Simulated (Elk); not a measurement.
**Band structure of TeRh**

```
Te Rh
1.0
     3.99000    0.00000    0.00000
    -1.99500    3.45544    0.00000
     0.00000    0.00000    5.66000
Te Rh
2 2
Direct
  0.33333 0.66667 0.25000
  0.66667 0.33333 0.75000
  0.00000 0.00000 0.00000
  0.00000 0.00000 0.50000
```

Atom numbers follow the list: Te1, Te2, Rh3, Rh4.

Conventional cell: a = 3.990 Å, b = 3.990 Å, c = 5.660 Å, α = 90.00°, β = 90.00°, γ = 120.00°. Te (atom 1) is surrounded by 6 Rh at 2.70 Å. Rh (atom 3) is surrounded by 6 Te at 2.70 Å and 2 Rh at 2.83 Å.

The geometry is COD entry 9008916, unchecked; take it as a test cell.

No spin–orbit coupling, which matters for the heavy atoms here.

Theory: DFT, PBE, all-electron APW+lo, Dirac cores, scalar-relativistic bands in Elk 11.2.3 with local patches.

Sampling and basis: a Γ-centred 10×10×6 k mesh, Fermi–Dirac smearing of 0.0816 eV, R·Kmax = 8 on the mean sphere radius, lmax = 10, no spin polarisation; no run of a second program bears this one out, and levels, gaps and moments can depend on Elk's basis and start.

Points in fractions of the reciprocal vectors of this cell: Γ (0, 0, 0), M (0.5, 0, 0), K (0.333, 0.333, 0), A (0, 0, 0.5), L (0.5, 0, 0.5), H (0.333, 0.333, 0.5). The path joins them by straight lines in the order Γ–M–K–Γ–A–L–H–A–L; legs that retrace an earlier one aren't tabulated. Energies are in eV from the Fermi level.

(1) List the levels at Γ between -20 and 10 eV.

(2) List the levels at L between -20 and 10 eV.

(3) List the levels at M between -20 and 10 eV.

(4) What is the band gap?

Answers

(1) -14.10, -11.49, -7.10, -5.52 (×2), -4.23, -3.24 (×2), -2.68 (×2), -1.34 (×2), -0.99 (×2), 0.42, 0.88, 2.56, 3.08 (×2), 4.65, 5.52 (×2), 9.10 (×2), 9.12.

(2) -12.20 (×2), -6.72 (×2), -4.62 (×2), -4.05 (×2), -2.60 (×2), -2.00 (×2), -1.85 (×2), 0.26 (×2), 1.51 (×2), 3.67 (×2), 6.99 (×2), 9.79 (×2).

(3) -12.29, -12.23, -7.09, -5.31, -5.02, -4.41, -4.18 (×2), -3.49, -2.26 (×2), -2.03, -1.68, -1.31, -1.30, -0.30, 1.99, 3.28, 4.20, 4.91, 5.26, 5.96, 9.64.

(4) none: bands cross the Fermi level, a metal.

The Elk run behind this (4 atoms in its input) took 3.5 min of wall time on one thread of Arm Neoverse V2. Launch command: `OMP_NUM_THREADS=1 elk`. The host was shared with other jobs, which can slow a run.
